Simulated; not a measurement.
TiNi, 2 atoms in the cell. The structure is cubic, space group Pm-3m (No. 221). The conventional cell has a = 2.988 Å, b = 2.988 Å, c = 2.988 Å, α = 90.00°, β = 90.00°, γ = 90.00°. Ni (site symmetry m-3m) is surrounded by 8 Ti at 2.59 Å. Ti (site symmetry m-3m) has 8 Ni at 2.59 Å as nearest neighbours. The cell comes from a database or a generator and needn't be the stable form of this composition.

* Program: an electronic-structure code
* Task: relaxation of cell and atoms
* Functional: LDA
* Potentials or basis: built-in PAW
* Cutoff: 420 eV (not typed: the program's choice for these potentials)
* k mesh: 9 × 9 × 9
* Occupations: fermi-dirac, width 0.05 eV
* Spin: collinear spin, ferromagnetic start
* Starting moments: [1.0, 1.0] μB

Potentials or basis: built-in PAW.

The run is started by

```console
$ dft run input.yaml --threads 2 --pin off --max-ram 5632MiB --backend cpu --events-out ev --progress --plain --runs-dir out
```

Hardware: 2 threads of AMD EPYC 9R45 96-Core Processor (Zen 5) (shared host).

Question: How long does it take, and how much memory?

Answer: Run time: 2.4 s on 2 threads of AMD EPYC 9R45 96-Core Processor (Zen 5) (shared host), peak memory 0.4 GiB. Counts: scf iterations 40, plane waves 485, k points 35, bands 20, ion steps 3.
